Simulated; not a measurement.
A plane-wave DFT run (scalar-relativistic PAW potentials unless the input names others): input and command.

```yaml
crystal:
  lattice:
    - [6.6319202298, -0.0153874777, -0.0456927823]
    - [2.855096507, 6.8176068307, -0.0103835539]
    - [2.3013461401, 1.202034584, 7.7978842419]
  atoms:
    - { symbol: K, position: [0.145283725, 0.4632002242, 0.1928402374] }
    - { symbol: K, position: [0.854716275, 0.5367997758, 0.8071597626] }
    - { symbol: K, position: [0.5976575178, 0.2098998446, 0.6168219439] }
    - { symbol: K, position: [0.4023424822, 0.7901001554, 0.3831780561] }
    - { symbol: Sn, position: [0.8508037642, 0.0652884111, 0.1917362345] }
    - { symbol: Sn, position: [0.1491962358, 0.9347115889, 0.8082637655] }
    - { symbol: S, position: [0.1369858847, 0.1842237872, 0.5684198633] }
    - { symbol: S, position: [0.8630141153, 0.8157762128, 0.4315801367] }
    - { symbol: S, position: [0.6531094062, 0.4000460589, 0.2170305794] }
    - { symbol: S, position: [0.3468905938, 0.5999539411, 0.7829694206] }
    - { symbol: S, position: [0.2308053594, 0.0471617742, 0.0371556794] }
    - { symbol: S, position: [0.7691946406, 0.9528382258, 0.9628443206] }
basis:
  ecutwfc: 420
kpoints:
  mp_grid: { grid: [6, 4, 4] }
hamiltonian:
  xc: pbesol
scf:
  occupations: { method: gaussian, width: 0.02 }
  max_iter: 100
output:
  forces: true
  eigenvalues: true
  stress: true
total_charge: -6
```

```bash
dft run input.yaml --threads 1 --pin off --max-ram 2560MiB --backend cpu --events-out ev --progress --plain --runs-dir out
```

Abridged log:
```
Basis set: ecut = 420 eV, 6891 PW (Γ), exchange–correlation on 90×100×120 points (8 copies of the dense FFT grid, shifted against one another)
Bands: 65, of which v1, the nominal top of the filled ones, is band 53 counted from 1 (52 counted from 0)
Symmetry: 2 space group operations
k-points: 52 of 96
SCF iter   1: F=—  HF=-23259.737978 eV  |F-HF|=—  |Δ(HF+E_count)|=         —  Δρ=8.68e-2  dr2=4.31e1  ethr=1.77e-3  ⟨swp⟩=10.1  Hψ=17825  notcnv=0  defer=6
SCF iter   2: F=—  HF=-23251.184136 eV  |F-HF|=—  |Δ(HF+E_count)|=    8.55e0  Δρ=6.84e-2  dr2=1.85e1  ethr=1.77e-3  ⟨swp⟩=5.9  Hψ=13075  notcnv=0  defer=315
SCF iter   3: F=—  HF=-23244.065439 eV  |F-HF|=—  |Δ(HF+E_count)|=    7.12e0  Δρ=1.11e-2  dr2=7.97e-1  ethr=1.77e-3  ⟨swp⟩=4.9  Hψ=8703  notcnv=0  defer=326
SCF iter   4: F=—  HF=-23243.976892 eV  |F-HF|=—  |Δ(HF+E_count)|=   8.85e-2  Δρ=3.17e-3  dr2=9.76e-2  ethr=7.52e-4  ⟨swp⟩=3.0  Hψ=5960  notcnv=0  defer=319
SCF iter   5: F=—  HF=-23243.970540 eV  |F-HF|=—  |Δ(HF+E_count)|=   6.35e-3  Δρ=1.20e-3  dr2=8.39e-3  ethr=9.21e-5  ⟨swp⟩=3.2  Hψ=6223  notcnv=0  defer=319
SCF iter   6: F=—  HF=-23243.971490 eV  |F-HF|=—  |Δ(HF+E_count)|=   9.50e-4  Δρ=4.38e-4  dr2=1.75e-3  ethr=7.91e-6  ⟨swp⟩=2.0  Hψ=5904  notcnv=0  defer=319
SCF iter   7: F=—  HF=-23243.971564 eV  |F-HF|=—  |Δ(HF+E_count)|=   7.43e-5  Δρ=1.30e-4  dr2=1.85e-4  ethr=1.66e-6  ⟨swp⟩=2.1  Hψ=3955  notcnv=0  defer=319
SCF iter   8: F=—  HF=-23243.971562 eV  |F-HF|=—  |Δ(HF+E_count)|=   1.90e-6  Δρ=4.44e-5  dr2=2.39e-5  ethr=1.75e-7  ⟨swp⟩=2.0  Hψ=4010  notcnv=0  defer=319
SCF iter   9: F=—  HF=-23243.971732 eV  |F-HF|=—  |Δ(HF+E_count)|=   1.70e-4  Δρ=2.03e-5  dr2=3.21e-6  ethr=2.25e-8  ⟨swp⟩=2.4  Hψ=5890  notcnv=0  defer=319
SCF iter  10: F=—  HF=-23243.971732 eV  |F-HF|=—  |Δ(HF+E_count)|=   4.96e-7  Δρ=7.22e-6  dr2=5.32e-7  ethr=3.03e-9  ⟨swp⟩=2.0  Hψ=5613  notcnv=0  defer=319
SCF iter  11: F=-23243.971732 eV  HF=-23243.971732 eV  |F-HF|=2.33e-8  |Δ(HF+E_count)|=   5.89e-8  Δρ=2.24e-6  dr2=5.09e-8  ethr=9.43e-11  ⟨swp⟩=17.9  Hψ=21222  notcnv=0
SCF 1 converged in 11 iterations: F = -23243.971732 eV  dr2 = 5.09e-8
SCF converged after 11 iterations
Free energy (F): -23243.971732 eV
Harris-Foulkes:  -23243.971732 eV  (|F-HF|=2.33e-8)
Internal energy: -23243.969804 eV  (E = F + TS)
E sigma→0 (E₀):  -23243.970768 eV
Entropy (-TS):   -0.001927 eV (-0.161 meV/atom)
Fermi energy:    7.292074 eV
--- Forces (eV/Å), atoms counted from 1 ---
  atom   1  K     -0.02972505    -0.14144143     0.10270216
  atom   2  K      0.02972505     0.14144143    -0.10270216
  atom   3  K     -0.01043949    -0.37217504     0.01407451
  atom   4  K      0.01043949     0.37217504    -0.01407451
  atom   5  Sn    -0.57043765    -0.10154500     0.24444083
  atom   6  Sn     0.57043765     0.10154500    -0.24444083
  atom   7  S     -0.08807038     2.54522718    -2.81986067
  atom   8  S      0.08807038    -2.54522718     2.81986067
  atom   9  S     -0.29730345     4.30262866     0.20489067
  atom  10  S      0.29730345    -4.30262866    -0.20489067
  atom  11  S      2.33918657     0.87078735     0.55813373
  atom  12  S     -2.33918657    -0.87078735    -0.55813373
--- Stress (GPa, compression-positive) ---
       -2.921199      -0.194875       0.023159
       -0.194875       5.811385      -1.026618
        0.023159      -1.026618       2.374469
  P = ⅓ Tr σ = 1.7549 GPa (17.549 kbar)
```

Problem. What should be changed?

Solution. The fault is a net charge on a solid that should be neutral, 6 electrons a cell too many, offset by a uniform background, so that energy and pressure hang on that convention (total_charge: not typed → -6, the first being the value of the sound run). Setting it back cures it. The run converged all the same, with a total energy on another zero, pressure 1.75 GPa (with the neutralising background of the charged cell), largest force 4.318 eV/Å, no gap on the mesh, so convergence alone doesn't show that an input is right. A reference run on usual settings, whose relaxation ended at this geometry, converged, and the end of its own relaxation has pressure -0.01 GPa, largest force 0.006 eV/Å, gap on the mesh 2.23 eV.

It took 2.2 min on 1 thread of Arm Neoverse V1, with other jobs on the host, peak memory 1 GiB.